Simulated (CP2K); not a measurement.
## ZrO2 in CP2K: the effect of functional

ZrO2:

```
Zr O
1.0
     5.14870    0.00000    0.00000
     0.00000    5.20230    0.00000
    -0.84776    0.00000    5.25516
Zr O
4 8
Direct
  0.27620 0.46030 0.70900
  0.72380 0.96030 0.79100
  0.72380 0.53970 0.29100
  0.27620 0.03970 0.20900
  0.06940 0.16850 0.84630
  0.93060 0.66850 0.65370
  0.93060 0.83150 0.15370
  0.06940 0.33150 0.34630
  0.44900 0.74410 0.97920
  0.55100 0.24410 0.52080
  0.55100 0.25590 0.02080
  0.44900 0.75590 0.47920
```

Alike in all runs:

| Item | Value |
| --- | --- |
| Program | CP2K 2026.2 |
| Task | atomic charges |
| Potentials or basis | POTENTIAL_UZH Zr GTH-PBE-q12, O GTH-PBE-q6; DZVP-MOLOPT-PBE-GTH basis |
| Density cutoff | 11565 eV |
| k mesh | 4 × 4 × 4 |
| Occupations | fermi-dirac, width 0.05 eV |
| Spin | no spin polarisation |

```csv
functional,gap on the mesh (eV),pressure (GPa),largest force (eV/Å)
PBE,3.65,7.2,0.17
LDA,3.53,-2.0,0.15
PBEsol,3.58,1.5,0.16
BLYP,?,?,?
vdW-DF-cx,3.63,2.7,0.18
OLYP,3.77,6.2,0.20
TASK,4.85,16.3,0.19
```

Task: What does the run with functional BLYP give?

Result: gap on the mesh 3.68 eV; pressure 13.5 GPa; largest force 0.18 eV/Å.

Caveats: the basis of atomic orbitals isn't converged, which shifts pressures, moduli and gaps; the potentials were made for another functional, which shifts forces and pressure (some runs).

A k mesh can miss the band edges.

Timing: 7 timed runs behind this (inputs of 12 atoms) took 2.9 to 8.8 min of wall time each (median 3 min), on one thread of Arm Neoverse V2. Launch command: `OMP_NUM_THREADS=1 cp2k.psmp -i zro2_charges.inp -o zro2_charges.out`. The hosts were shared with other jobs, which can slow a run.
